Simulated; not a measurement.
ZnPt:

```
CELL_PARAMETERS angstrom
2.86400 0.00000 0.00000
0.00000 2.86400 0.00000
0.00000 0.00000 3.51000
ATOMIC_POSITIONS crystal
Pt 0.00000 0.00000 0.00000
Zn 0.50000 0.50000 0.50000
```

```yaml
Program: an electronic-structure code
Task: relaxation of cell and atoms
Functional: PBEsol
Potentials_or_basis: all-electron LAPW, scalar-relativistic
Basis_error_allowed: 0.001 eV/atom
k_mesh: 9 × 9 × 8
Occupations: fermi-dirac, width 0.05 eV
Spin: no spin polarisation
```

At the start: volume 14.40 Å³/atom.

Problem. How do energy, volume and symmetry change on relaxing?

Solution. Over 6 steps the energy falls by 8.4 meV/atom and the volume is 13.95 Å³/atom (-3.1 %); space group P4/mmm (No. 123, to 0.05 Å).

Step by step:
```tsv
step	energy change (eV)	largest force (eV/Å)	volume (Å³)
1	0.0000	0.0000	28.79
2	-0.0111	0.0000	27.45
3	-0.0167	0.0000	27.94
4	-0.0168	0.0000	27.91
5	-0.0168	0.0000	27.91
6	-0.0168	0.0000	27.91
```

Final structure:
```cif
data_structure
_symmetry_space_group_name_H-M 'P 1'
_symmetry_Int_Tables_number 1
_cell_length_a 2.8440
_cell_length_b 2.8440
_cell_length_c 3.4505
_cell_angle_alpha 90.000
_cell_angle_beta 90.000
_cell_angle_gamma 90.000
_cell_volume 27.91
loop_
_atom_site_label
_atom_site_type_symbol
_atom_site_fract_x
_atom_site_fract_y
_atom_site_fract_z
_atom_site_occupancy
Pt1 Pt 0.00000 0.00000 0.00000 1
Zn1 Zn 0.50000 0.50000 0.50000 1
```

Cost: the PBEsol cell relaxation behind this (2 atoms in its input) needed 90 s of wall time on one thread of Arm Neoverse V2, with a peak memory of 0.46 GiB. Command: `dft run input.yaml --threads 1 --pin off --max-ram 3072MiB --backend cpu --events-out ev --progress --plain --runs-dir out`. The host was shared, so the time is rough. The program was a development build.
